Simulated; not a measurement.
# ScF3 (R32): the equilibrium volume, part 2 of 2

At what volume is ScF3 (R32) free of pressure?

DFT PBE, scalar-relativistic, plane waves, PAW. The steps go on from the part before.

## 3. Relaxing cell and atoms

Contents of input.yaml:

```yaml
crystal:
  lattice:
    - [2.8568377683, 1.6493960546, 2.3311475933]
    - [-2.8568377683, 1.6493960546, 2.3311475933]
    - [0.0, -3.2987921091, 2.3311475933]
  atoms:
    - { symbol: Sc, position: [0.0, 0.0, 0.0] }
    - { symbol: F, position: [0.5, 0.00193025, 0.99806975] }
    - { symbol: F, position: [0.00193025, 0.99806975, 0.5] }
    - { symbol: F, position: [0.99806975, 0.5, 0.00193025] }
basis:
  ecutwfc: 420
kpoints:
  mp_grid: { grid: [6, 6, 6] }
hamiltonian:
  xc: pbe
scf:
  occupations: { method: gaussian, width: 0.02 }
output:
  forces: true
  stress: true
  eigenvalues: true
  write_density: true
  write_potential: true
  elf: true
  volumetric_format: npy
relax:
  adjacent_minimum: "off"
  f_tol: 0.005
  max_steps: 80
  cell: { stress_tol: 0.05 }
```

Command:

```sh
> dft run input.yaml --threads 8 --pin off --max-ram 14336MiB --backend cpu --events-out ev --progress --plain --runs-dir out
```

The program printed:

```text
Warning: RAYON_NUM_THREADS=8 ignored (pool sized by the plan → 8); use --threads N
Engine: dft, aarch64-unknown-linux-gnu
Pseudopotentials: kind: paw
Pseudopotential: Sc, paw, valence charge 11, recommended cutoff 420 eV (normal), Sc.paw
Pseudopotential: F, paw, valence charge 7, recommended cutoff 420 eV (normal), F.paw
Functional definition: PBE
  parameter kappa = 0.804
  parameter beta = 0.06672455060314922
  exchange = pbe_x(kappa = kappa, mu = beta*pi^2/3)
  correlation = pbe_c(beta = beta)
Crystal: 4 atoms, lattice volume = 65.907 Å³
Basis set: ecut = 420 eV, 1309 PW (Γ), exchange–correlation on 54×54×54 points (8 copies of the dense FFT grid, shifted against one another)
Bands: 20, of which v1, the nominal top of the filled ones, is band 16 counted from 1 (15 counted from 0)
Symmetry: 6 space group operations
Space group: R32 (ITA 155), of the structure as read, at distance tolerance 4.0e-5 Å
k-points: 32 of 216 (time reversal used)
Non-local potential: Sc, projectors of the file, l = 0: 3, l = 1: 2, l = 2: 3, l = 3: 1
Non-local potential: F, projectors of the file, l = 0: 2, l = 1: 2, l = 2: 1
PAW form: soft (Blöchl's): semilocal exchange-correlation on the pseudo side does not see the compensation charge
PAW one-centre angular grid: Sc, 590 points (default); XC on 64 Gauss nodes
PAW one-centre angular grid: F, 110 points (default); XC on 64 Gauss nodes
Initial density: superposition of atomic densities (neutral atoms: chi_scale 0, normalization atom), corrected by the library's trained network
Initial wavefunctions: pseudopotential atomic-orbital guess
Functional: x = pbe(κ = 0.804, μ = 0.2195149727645171), c = pbe(β = 0.06672455060314922)
SCF iter   1: F=—  HF=-4568.456614 eV  |F-HF|=—  |Δ(HF+E_count)|=         —  Δρ=5.08e-4  dr2=4.31e-5  ethr=1.77e-3  ⟨swp⟩=5.9  Hψ=2782  notcnv=0
preconditioner: auto → Resta (q_TF=auto, 2.419 Å⁻¹)  ε∞=3.1  [insulator: Δε(μ)=6.235 eV  Ē_g=17.110 eV  σ=0.020 eV  W_gap=1.00  n_scr=18 (ndim 8)  ℏωp=25.1 eV  f_vac=0.299  D(μ)=0.00/eV (n_scr^D=0)  ε∞_Penn≈3.1]
SCF iter   2: F=—  HF=-4568.456820 eV  |F-HF|=—  |Δ(HF+E_count)|=   2.05e-4  Δρ=3.18e-4  dr2=2.54e-5  ethr=1.35e-7  ⟨swp⟩=2.7  Hψ=1628  notcnv=0
SCF iter   3: F=—  HF=-4568.456913 eV  |F-HF|=—  |Δ(HF+E_count)|=   9.34e-5  Δρ=1.28e-4  dr2=8.40e-6  ethr=7.95e-8  ⟨swp⟩=2.2  Hψ=960  notcnv=0
SCF iter   4: F=—  HF=-4568.456928 eV  |F-HF|=—  |Δ(HF+E_count)|=   1.46e-5  Δρ=4.66e-5  dr2=6.50e-7  ethr=2.63e-8  ⟨swp⟩=2.1  Hψ=969  notcnv=0
SCF iter   5: F=—  HF=-4568.456928 eV  |F-HF|=—  |Δ(HF+E_count)|=   4.57e-7  Δρ=1.95e-5  dr2=1.25e-7  ethr=2.03e-9  ⟨swp⟩=2.3  Hψ=834  notcnv=0
SCF iter   6: F=-4568.456928 eV  HF=-4568.456928 eV  |F-HF|=4.19e-9  |Δ(HF+E_count)|=   5.58e-8  Δρ=2.10e-6  dr2=1.97e-9  ethr=3.13e-10  ⟨swp⟩=7.4  Hψ=3577  notcnv=0
SCF 1 converged in 6 iterations: F = -4568.456928 eV  dr2 = 1.97e-9
relax step   1: F+E_penalty+E_count = -4568.45692822 eV  Δ(F+E_penalty+E_count) = +0.000e0 eV  max|allowed force component| = 1.253e-2 eV/Å  Δτ_max = 0.0000 Å  P = +1.631 GPa  Ω = 65.907 Å³  (6 SCF iters, dr2 threshold 1.00e-7 eV, accepted)
Crystal: 4 atoms, lattice volume = 66.675 Å³
Initial density: handed on by an earlier stage of this run
Initial wavefunctions: those handed on with the density
iter 1 solved again at ethr=4.01e-6 eV; its pass at ethr=3.10e-3 eV (dr2=1.28e-3 eV) is discarded
SCF iter   1: F=—  HF=-4568.460292 eV  |F-HF|=—  |Δ(HF+E_count)|=         —  Δρ=9.96e-4  dr2=1.11e-3  ethr=4.01e-6  ⟨swp⟩=1.8  Hψ=3685  notcnv=0
preconditioner: auto → Resta (q_TF=auto, 2.414 Å⁻¹)  ε∞=3.1  [insulator: Δε(μ)=6.221 eV  Ē_g=17.055 eV  σ=0.020 eV  W_gap=1.00  n_scr=18 (ndim 8)  ℏωp=24.9 eV  f_vac=0.306  D(μ)=0.00/eV (n_scr^D=0)  ε∞_Penn≈3.1]
SCF iter   2: F=—  HF=-4568.459898 eV  |F-HF|=—  |Δ(HF+E_count)|=   3.95e-4  Δρ=4.97e-4  dr2=2.94e-4  ethr=3.46e-6  ⟨swp⟩=2.2  Hψ=1049  notcnv=0
SCF iter   3: F=—  HF=-4568.459513 eV  |F-HF|=—  |Δ(HF+E_count)|=   3.85e-4  Δρ=2.11e-4  dr2=2.94e-5  ethr=9.17e-7  ⟨swp⟩=2.0  Hψ=1248  notcnv=0
SCF iter   4: F=—  HF=-4568.459502 eV  |F-HF|=—  |Δ(HF+E_count)|=   1.08e-5  Δρ=1.42e-4  dr2=1.13e-5  ethr=9.19e-8  ⟨swp⟩=2.0  Hψ=1014  notcnv=0
SCF iter   5: F=—  HF=-4568.459497 eV  |F-HF|=—  |Δ(HF+E_count)|=   4.68e-6  Δρ=3.16e-5  dr2=5.26e-7  ethr=3.53e-8  ⟨swp⟩=2.0  Hψ=1000  notcnv=0
SCF iter   6: F=-4568.459497 eV  HF=-4568.459497 eV  |F-HF|=5.21e-8  |Δ(HF+E_count)|=   7.13e-7  Δρ=6.86e-6  dr2=2.31e-8  ethr=1.25e-9  ⟨swp⟩=8.8  Hψ=4215  notcnv=0
SCF 2 converged in 6 iterations: F = -4568.459497 eV  dr2 = 2.31e-8
relax step   2: F+E_penalty+E_count = -4568.45949656 eV  Δ(F+E_penalty+E_count) = -2.568e-3 eV  max|allowed force component| = 9.863e-3 eV/Å  Δτ_max = 0.0029 Å  P = +0.452 GPa  Ω = 66.675 Å³  energy of the carried Pulay correction = -2.499e-3 eV  (6 SCF iters, dr2 threshold 4.00e-7 eV, accepted)
Crystal: 4 atoms, lattice volume = 66.982 Å³
Basis set: ecut = 420 eV, 1357 PW (Γ), exchange–correlation on 54×54×54 points (8 copies of the dense FFT grid, shifted against one another)
iter 1 solved again at ethr=6.60e-7 eV; its pass at ethr=3.10e-3 eV (dr2=2.11e-4 eV) is discarded
SCF iter   1: F=—  HF=-4568.459282 eV  |F-HF|=—  |Δ(HF+E_count)|=         —  Δρ=4.53e-4  dr2=1.81e-4  ethr=6.60e-7  ⟨swp⟩=2.0  Hψ=3686  notcnv=0
preconditioner: auto → Resta (q_TF=auto, 2.412 Å⁻¹)  ε∞=3.1  [insulator: Δε(μ)=6.169 eV  Ē_g=17.002 eV  σ=0.020 eV  W_gap=1.00  n_scr=18 (ndim 8)  ℏωp=24.9 eV  f_vac=0.306  D(μ)=0.00/eV (n_scr^D=0)  ε∞_Penn≈3.1]
SCF iter   2: F=—  HF=-4568.459034 eV  |F-HF|=—  |Δ(HF+E_count)|=   2.48e-4  Δρ=2.35e-4  dr2=4.71e-5  ethr=5.67e-7  ⟨swp⟩=2.0  Hψ=1280  notcnv=0
SCF iter   3: F=—  HF=-4568.459015 eV  |F-HF|=—  |Δ(HF+E_count)|=   1.91e-5  Δρ=1.22e-4  dr2=8.67e-6  ethr=1.47e-7  ⟨swp⟩=2.0  Hψ=934  notcnv=0
SCF iter   4: F=—  HF=-4568.459012 eV  |F-HF|=—  |Δ(HF+E_count)|=   2.81e-6  Δρ=4.06e-5  dr2=1.53e-6  ethr=2.71e-8  ⟨swp⟩=2.3  Hψ=985  notcnv=0
SCF iter   5: F=-4568.459011 eV  HF=-4568.459012 eV  |F-HF|=1.75e-7  |Δ(HF+E_count)|=   7.75e-7  Δρ=1.02e-5  dr2=1.14e-7  ethr=1.25e-9  ⟨swp⟩=9.1  Hψ=4500  notcnv=0
SCF 3 converged in 5 iterations: F = -4568.459011 eV  dr2 = 1.14e-7
relax step   3: F+E_penalty+E_count = -4568.45901150 eV  Δ(F+E_penalty+E_count) = +4.851e-4 eV  max|allowed force component| = 6.083e-3 eV/Å  Δτ_max = 0.0032 Å  P = -0.003 GPa  Ω = 66.982 Å³  energy of the carried Pulay correction = -3.490e-3 eV  (5 SCF iters, dr2 threshold 4.00e-7 eV, accepted)
Crystal: 4 atoms, lattice volume = 66.980 Å³
iter 1 solved again at ethr=6.24e-8 eV; its pass at ethr=3.10e-3 eV (dr2=2.00e-5 eV) is discarded
SCF iter   1: F=—  HF=-4568.459239 eV  |F-HF|=—  |Δ(HF+E_count)|=         —  Δρ=3.48e-4  dr2=2.07e-5  ethr=6.24e-8  ⟨swp⟩=2.2  Hψ=3448  notcnv=0
preconditioner: auto → Resta (q_TF=auto, 2.412 Å⁻¹)  ε∞=3.1  [insulator: Δε(μ)=6.151 eV  Ē_g=16.990 eV  σ=0.020 eV  W_gap=1.00  n_scr=18 (ndim 8)  ℏωp=24.9 eV  f_vac=0.307  D(μ)=0.00/eV (n_scr^D=0)  ε∞_Penn≈3.1]
SCF iter   2: F=—  HF=-4568.459059 eV  |F-HF|=—  |Δ(HF+E_count)|=   1.80e-4  Δρ=1.73e-4  dr2=5.85e-6  ethr=6.24e-8  ⟨swp⟩=2.0  Hψ=1071  notcnv=0
SCF iter   3: F=—  HF=-4568.459061 eV  |F-HF|=—  |Δ(HF+E_count)|=   1.28e-6  Δρ=5.98e-5  dr2=1.52e-6  ethr=1.83e-8  ⟨swp⟩=2.1  Hψ=1028  notcnv=0
SCF iter   4: F=—  HF=-4568.459061 eV  |F-HF|=—  |Δ(HF+E_count)|=   1.07e-7  Δρ=1.42e-5  dr2=1.14e-7  ethr=4.75e-9  ⟨swp⟩=2.0  Hψ=935  notcnv=0
SCF iter   5: F=—  HF=-4568.459061 eV  |F-HF|=—  |Δ(HF+E_count)|=   2.88e-8  Δρ=3.98e-6  dr2=1.05e-8  ethr=3.58e-10  ⟨swp⟩=2.9  Hψ=1162  notcnv=0
SCF iter   6: F=-4568.459061 eV  HF=-4568.459061 eV  |F-HF|=6.15e-10  |Δ(HF+E_count)|=   7.03e-9  Δρ=1.12e-6  dr2=4.31e-10  ethr=7.23e-12  ⟨swp⟩=7.0  Hψ=3241  notcnv=0
SCF 4 converged in 6 iterations: F = -4568.459061 eV  dr2 = 4.31e-10
relax step   4: F+E_penalty+E_count = -4568.45906065 eV  Δ(F+E_penalty+E_count) = -4.915e-5 eV  max|allowed force component| = 4.401e-4 eV/Å  Δτ_max = 0.0045 Å  P = -0.001 GPa  Ω = 66.980 Å³  energy of the carried Pulay correction = -3.485e-3 eV  (6 SCF iters, dr2 threshold 2.31e-9 eV, accepted)
Basis set: ecut = 420 eV, 1357 PW (Γ), exchange–correlation on 60×60×60 points (8 copies of the dense FFT grid, shifted against one another)
Initial wavefunctions: pseudopotential atomic-orbital guess (no wavefunctions were taken with the density)
iter 1 solved again at ethr=2.49e-7 eV; its pass at ethr=3.10e-3 eV (dr2=7.97e-5 eV) is discarded
SCF iter   1: F=—  HF=-4568.461800 eV  |F-HF|=—  |Δ(HF+E_count)|=         —  Δρ=1.66e-4  dr2=2.58e-6  ethr=2.49e-7  ⟨swp⟩=3.0  Hψ=4311  notcnv=0
preconditioner: auto → Resta (q_TF=auto, 2.412 Å⁻¹)  ε∞=3.1  [insulator: Δε(μ)=6.152 eV  Ē_g=16.991 eV  σ=0.020 eV  W_gap=1.00  n_scr=18 (ndim 8)  ℏωp=24.9 eV  f_vac=0.302  D(μ)=0.00/eV (n_scr^D=0)  ε∞_Penn≈3.1]
SCF iter   2: F=—  HF=-4568.462872 eV  |F-HF|=—  |Δ(HF+E_count)|=   1.07e-3  Δρ=7.31e-5  dr2=5.22e-7  ethr=8.05e-9  ⟨swp⟩=2.0  Hψ=1152  notcnv=0
SCF iter   3: F=—  HF=-4568.462880 eV  |F-HF|=—  |Δ(HF+E_count)|=   7.47e-6  Δρ=2.20e-5  dr2=4.35e-8  ethr=1.63e-9  ⟨swp⟩=2.1  Hψ=859  notcnv=0
SCF iter   4: F=—  HF=-4568.462880 eV  |F-HF|=—  |Δ(HF+E_count)|=   4.98e-7  Δρ=3.22e-6  dr2=4.08e-9  ethr=1.36e-10  ⟨swp⟩=2.0  Hψ=1024  notcnv=0
SCF iter   5: F=—  HF=-4568.462880 eV  |F-HF|=—  |Δ(HF+E_count)|=  3.77e-10  Δρ=5.82e-7  dr2=1.44e-10  ethr=1.27e-11  ⟨swp⟩=2.0  Hψ=961  notcnv=0
SCF iter   6: F=-4568.462880 eV  HF=-4568.462880 eV  |F-HF|=9.09e-13  |Δ(HF+E_count)|=  8.09e-11  Δρ=1.04e-7  dr2=8.85e-12  ethr=1.00e-12  ⟨swp⟩=5.0  Hψ=2708  notcnv=0
SCF 5 converged in 6 iterations: F = -4568.462880 eV  dr2 = 8.85e-12
relax step   5: F+E_penalty+E_count = -4568.46288040 eV  Δ(F+E_penalty+E_count) = -3.820e-3 eV  max|allowed force component| = 4.368e-4 eV/Å  Δτ_max = 0.0000 Å  P = +0.125 GPa  Ω = 66.980 Å³  stress off target by 1.26e-1 GPa  SCF on the basis re-selected at this cell (its energy is not comparable with the rows above)  (6 SCF iters)
basis re-selected at this cell: Δ(F+E_penalty+E_count) = -3.820e-3 eV, ΔP = +0.126 GPa vs the last step (what re-selecting the basis moved, of the pressure what is left beyond the Pulay correction that the steps carried, after the strain that the cell walked since its last selection, with what the two solves' SCF thresholds leave and, on support functions, any second-order correction that the steps lacked; it is no measure of the basis error at this ecutwfc). The dense FFT grid was sized anew with the basis: this SCF ran on 30×30×30 points, the steps before it on 27×27×27, so part of this shift can come from that change (see relax.cell in the input reference). This SCF's stress stands 1.26e-1 GPa from its target on what of the cell is left free (relax.cell.stress_tol is 5.00e-2 GPa) and its largest allowed force component is 4.37e-4 eV/Å (relax.f_tol is 5.00e-3 eV/Å): not within both, so this SCF does not close the relaxation
Crystal: 4 atoms, lattice volume = 67.064 Å³
iter 1 solved again at ethr=4.44e-8 eV; its pass at ethr=3.10e-3 eV (dr2=1.42e-5 eV) is discarded
SCF iter   1: F=—  HF=-4568.461593 eV  |F-HF|=—  |Δ(HF+E_count)|=         —  Δρ=1.10e-4  dr2=1.15e-5  ethr=4.44e-8  ⟨swp⟩=2.1  Hψ=3576  notcnv=0
preconditioner: auto → Resta (q_TF=auto, 2.412 Å⁻¹)  ε∞=3.1  [insulator: Δε(μ)=6.150 eV  Ē_g=16.985 eV  σ=0.020 eV  W_gap=1.00  n_scr=18 (ndim 8)  ℏωp=24.8 eV  f_vac=0.302  D(μ)=0.00/eV (n_scr^D=0)  ε∞_Penn≈3.1]
SCF iter   2: F=—  HF=-4568.462644 eV  |F-HF|=—  |Δ(HF+E_count)|=   1.05e-3  Δρ=5.05e-5  dr2=3.57e-6  ethr=3.59e-8  ⟨swp⟩=2.1  Hψ=1041  notcnv=0
SCF iter   3: F=—  HF=-4568.462642 eV  |F-HF|=—  |Δ(HF+E_count)|=   1.58e-6  Δρ=2.44e-5  dr2=4.16e-7  ethr=1.11e-8  ⟨swp⟩=3.0  Hψ=1159  notcnv=0
SCF iter   4: F=—  HF=-4568.462642 eV  |F-HF|=—  |Δ(HF+E_count)|=   1.04e-7  Δρ=2.17e-5  dr2=1.94e-7  ethr=1.30e-9  ⟨swp⟩=2.0  Hψ=1024  notcnv=0
SCF iter   5: F=-4568.462642 eV  HF=-4568.462642 eV  |F-HF|=1.39e-8  |Δ(HF+E_count)|=   6.51e-8  Δρ=3.28e-6  dr2=1.06e-8  ethr=1.25e-10  ⟨swp⟩=5.8  Hψ=3789  notcnv=0
SCF 6 converged in 5 iterations: F = -4568.462642 eV  dr2 = 1.06e-8
relax step   6: F+E_penalty+E_count = -4568.46264232 eV  Δ(F+E_penalty+E_count) = +2.381e-4 eV  max|allowed force component| = 5.892e-7 eV/Å  Δτ_max = 0.0004 Å  P = +0.008 GPa  Ω = 67.064 Å³  energy of the carried Pulay correction = -2.730e-4 eV  (5 SCF iters, dr2 threshold 3.99e-8 eV, accepted)
iter 1 solved again at ethr=2.11e-7 eV; its pass at ethr=3.10e-3 eV (dr2=6.74e-5 eV) is discarded
SCF iter   1: F=—  HF=-4568.462037 eV  |F-HF|=—  |Δ(HF+E_count)|=         —  Δρ=3.13e-5  dr2=2.17e-7  ethr=2.11e-7  ⟨swp⟩=3.0  Hψ=4312  notcnv=0
preconditioner: auto → Resta (q_TF=auto, 2.412 Å⁻¹)  ε∞=3.1  [insulator: Δε(μ)=6.145 eV  Ē_g=16.982 eV  σ=0.020 eV  W_gap=1.00  n_scr=18 (ndim 8)  ℏωp=24.8 eV  f_vac=0.302  D(μ)=0.00/eV (n_scr^D=0)  ε∞_Penn≈3.1]
SCF iter   2: F=—  HF=-4568.463092 eV  |F-HF|=—  |Δ(HF+E_count)|=   1.06e-3  Δρ=2.02e-5  dr2=1.09e-7  ethr=6.79e-10  ⟨swp⟩=3.3  Hψ=1430  notcnv=0
SCF iter   3: F=—  HF=-4568.463092 eV  |F-HF|=—  |Δ(HF+E_count)|=   7.62e-9  Δρ=9.43e-6  dr2=1.48e-8  ethr=3.42e-10  ⟨swp⟩=2.7  Hψ=1072  notcnv=0
SCF iter   4: F=—  HF=-4568.463092 eV  |F-HF|=—  |Δ(HF+E_count)|=   1.13e-8  Δρ=3.69e-6  dr2=3.28e-9  ethr=4.62e-11  ⟨swp⟩=2.2  Hψ=1046  notcnv=0
SCF iter   5: F=—  HF=-4568.463092 eV  |F-HF|=—  |Δ(HF+E_count)|=  7.33e-10  Δρ=3.34e-7  dr2=1.38e-10  ethr=1.02e-11  ⟨swp⟩=2.9  Hψ=1229  notcnv=0
SCF iter   6: F=-4568.463092 eV  HF=-4568.463092 eV  |F-HF|=9.09e-13  |Δ(HF+E_count)|=  2.34e-10  Δρ=8.91e-8  dr2=2.87e-12  ethr=1.00e-12  ⟨swp⟩=5.5  Hψ=2697  notcnv=0
SCF 7 converged in 6 iterations: F = -4568.463092 eV  dr2 = 2.87e-12
relax step   7: F+E_penalty+E_count = -4568.46309243 eV  Δ(F+E_penalty+E_count) = -4.501e-4 eV  max|allowed force component| = 4.724e-7 eV/Å  Δτ_max = 0.0000 Å  P = +0.014 GPa  Ω = 67.064 Å³  stress off target by 1.48e-2 GPa  SCF on the basis re-selected at this cell (its energy is not comparable with the rows above)  (6 SCF iters)
basis re-selected at this cell: Δ(F+E_penalty+E_count) = -4.501e-4 eV, ΔP = +0.005 GPa vs the last step (what re-selecting the basis moved, of the pressure what is left beyond the Pulay correction that the steps carried, after the strain that the cell walked since its last selection, with what the two solves' SCF thresholds leave and, on support functions, any second-order correction that the steps lacked; it is no measure of the basis error at this ecutwfc). This SCF's stress stands 1.48e-2 GPa from its target on what of the cell is left free (relax.cell.stress_tol is 5.00e-2 GPa) and its largest allowed force component is 4.72e-7 eV/Å (relax.f_tol is 5.00e-3 eV/Å): within both
SCF converged after 6 iterations
Free energy (F): -4568.463092 eV
Harris-Foulkes:  -4568.463092 eV  (|F-HF|=9.09e-13)
Internal energy: -4568.463092 eV  (E = F + TS)
E sigma→0 (E₀):  -4568.463092 eV
Fermi energy:    2.568208 eV
--- Per-component energies (eV) ---
  E_band       = -399.179114
  E_kinetic    = 880.784793
  E_local      = -3404.480982  (includes V_loc(G=0)·N_el)
  E_nonlocal   = 296.668712
  E_hartree    = 1288.069696
  E_xc         = -344.903163
  E_vxc        = -437.389879  (∫ρ·V_xc dr)
  E_paw        = -1555.063362  (= ΣΔE_a)
  E_vpaw       = -310.907523  (= ΣTr[D̂ρ^β])
  E_aug_tail   = 0.006347  (compensation charges beyond the density's cutoff)
  E_ewald      = -1729.545134
  E_smearing   = -0.000000  (= −TS)
  E_closure    = -0.000000  (closes the sum)
  Σ components = -4568.463092   (vs F -4568.463092, Δ=0.00e0)
--- Forces (eV/Å), atoms counted from 1 ---
  atom   1  Sc    -0.00000000    -0.00000000     0.00000000
  atom   2  F      0.00000024    -0.00000041     0.00000000
  atom   3  F     -0.00000047     0.00000000    -0.00000000
  atom   4  F      0.00000024     0.00000041    -0.00000000
  max |Σ_I F_I| component: 1.85e-22 eV/Å
--- Stress (GPa, compression-positive) ---
        0.013341      -0.000000       0.000000
       -0.000000       0.013341       0.000000
        0.000000       0.000000       0.014772
  P = ⅓ Tr σ = 0.0138 GPa (0.138 kbar)
--- Band table (eV; the first three rows and the last of 32) ---
  k-point 0: bands = ["-46.6878", "-25.3196", "-25.3196", "-25.3196", "-20.4844", "-20.2300", "-20.2300", "-2.2118", "-2.2118", "-2.2117", "-1.0446", "-1.0445", "-1.0445", "-1.0206", "-1.0206", "-1.0205", "5.6408", "5.6408", "5.6408", "7.1294"]
  k-point 1: bands = ["-46.6869", "-25.4145", "-25.3187", "-25.3187", "-20.4336", "-20.2288", "-20.0919", "-2.4827", "-2.1800", "-2.1800", "-1.2677", "-1.1577", "-1.1577", "-1.0719", "-1.0271", "-1.0270", "5.6493", "5.8433", "5.8433", "7.1357"]
  k-point 2: bands = ["-46.6850", "-25.5894", "-25.3169", "-25.3169", "-20.4013", "-20.2266", "-19.7543", "-3.1228", "-2.0921", "-2.0920", "-1.5597", "-1.4145", "-1.4145", "-1.1272", "-1.0232", "-1.0231", "5.6664", "6.2456", "6.2456", "7.1478"]
  k-point 31: bands = ["-46.6769", "-25.6619", "-25.6619", "-25.6619", "-19.5700", "-19.5700", "-19.5700", "-3.5287", "-3.3895", "-3.3895", "-2.6023", "-2.6023", "-2.6022", "-0.5044", "-0.5044", "-0.5044", "7.0940", "7.0941", "7.0941", "9.8004"]
--- Relaxed structure (5 steps of the walk, 5 accepted, 2 SCFs on fresh bases) ---
  F+E_penalty+E_count = -4568.46309243 eV   max|allowed force component| = 4.724e-7 eV/Å   (the final SCF, on the basis selected at the relaxed cell)
  cell:  # Å, volume = 67.0640 Å³
    - [2.8728982699084185, 1.6586685895028057, 2.3456239380852044]
    - [-2.8728982699084185, 1.6586685895028057, 2.3456239380852044]
    - [-6.290498109687558e-34, -3.317337178955301, 2.3456239381207804]
  atoms:
    - { symbol: Sc, position: [1.4231673187373444e-20, -1.4231673187599006e-20, -1.12780573176082e-31] }
    - { symbol: F, position: [0.5000000000000001, 6.591342627260133e-8, 0.9999999340865737] }
    - { symbol: F, position: [6.591342627260133e-8, 0.9999999340865738, 0.5] }
    - { symbol: F, position: [0.9999999340865737, 0.49999999999999994, 6.591342627260133e-8] }
```

Run time: 6.1 s. Hardware: 8 threads of Arm Neoverse V1, shared host; peak memory 0.46 GiB.

Step by step:

```csv
step,energy from step 1 (meV/atom),largest force component (eV/Å),pressure (GPa),volume (Å³/atom)
1,0.0,0.013,1.63,16.477
2,-0.6,0.010,0.45,16.669
3,-0.5,0.006,0.00,16.745
4,-0.5,0.000,0.00,16.745
5,-1.5,0.000,0.12,16.745
6,-1.4,0.000,0.01,16.766
7,-1.5,0.000,0.01,16.766
```

Step 1 is the start. Step 5 repeats a cell on a basis chosen anew, so the energy can jump there without a move. Step 7 repeats the geometry before it on a plane-wave basis chosen anew for the final cell, which shifts the energy by -0.1 meV/atom.

Result: volume 16.766 Å³/atom, pressure 0.01 GPa, mesh gap 6.15 eV.

## 4. The cell, before and after

How the cell compares, before and after:

| cell as typed | before | after | change |
| --- | --- | --- | --- |
| a (Å) | 4.039 | 4.063 | +0.6 % |
| b (Å) | 4.039 | 4.063 | +0.6 % |
| c (Å) | 4.039 | 4.063 | +0.6 % |
| α (°) | 90.02 | 90.00 | -0.02° |
| β (°) | 90.02 | 90.00 | -0.02° |
| γ (°) | 90.02 | 90.00 | -0.02° |
| volume (Å³/atom) | 16.477 | 16.766 | +1.8 % |
| shortest distance (Å) | 2.020 | 2.031 | +0.6 % |
| space group | R32 | Pm-3m | changed |

## 5. Summary of results

This closing draws on all 2 parts. Changes of volume or cell count from the first structure of part 1.

| quantity | value |
| --- | --- |
| volume | 16.766 Å³/atom |
| pressure | 0.01 GPa |
| conventional cell | a = 4.063 Å, b = 4.063 Å, c = 4.063 Å, α = 90.00°, β = 90.00°, γ = 90.00° |
| gap on the mesh | 6.15 eV |

In words: From the first run shown, the volume went from 16.48 to 16.77 Å³/atom (+1.8 %) in 2 runs, where the pressure is zero within 0.01 GPa. The space group found at 0.01 Å changed from R32 to Pm-3m.

The gaps are Kohn-Sham values of a semilocal functional, not quasiparticle or optical gaps. Such gaps usually fall short of the measured ones.
